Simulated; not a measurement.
## How far is PAW off for LaSe?

```
CELL_PARAMETERS angstrom
0.00000 3.04694 2.97864
3.04694 0.00000 2.97864
3.04694 3.04694 0.00000
ATOMIC_POSITIONS crystal
La 0.00000 0.00000 0.00000
Se 0.50000 0.50000 0.50000
```

Atom numbers follow the list: La1, Se2.

The conventional cell has a = 4.309 Å, b = 4.309 Å, c = 5.957 Å, α = 90.00°, β = 90.00°, γ = 90.00°. La (atom 1) has 6 Se at 2.98 to 3.05 Å as nearest neighbours. Se (atom 2) has 6 La at 2.98 to 3.05 Å as nearest neighbours.

The cell is COD entry 1537354, as deposited and not checked against the literature; nothing was relaxed. The listed cell was then made from it by scaling, straining or moving an atom.

Spin–orbit coupling is left out, though it moves levels of the heavy atoms by tenths of an eV or more.

All numbers are computed: DFT, PBE, PAW with the program's default frozen-core files, scalar-relativistic; DFT, PBE, all-electron LAPW, scalar-relativistic.

For PAW: a Γ-centred 7×7×7 k mesh, Fermi–Dirac smearing of 0.02 eV, cutoff 420 eV, no spin polarisation. LAPW targets a basis error of 0.25 meV/atom. The runs share mesh, smearing and spin set-up. Plane-wave (PAW) pressures include the program's estimate of the Pulay term.

Stress and pressure are positive in compression.

The change that made this cell: z strained by -1.5 % at fixed volume.

PAW results:

| quantity | PAW |
| --- | --- |
| pressure (GPa) | 2.25 |
| stress xx (GPa) | 0.95 |
| stress zz (GPa) | 4.85 |

What does all-electron LAPW give for the same quantities?


```tsv
quantity	LAPW
pressure (GPa)	2.27
stress xx (GPa)	0.97
stress zz (GPa)	4.87
```

Of two timed runs behind this (inputs of 2 atoms), the shorter took 4.3 s of wall time and the longer 15 s, on one thread (processor not recorded). The program was a development build.
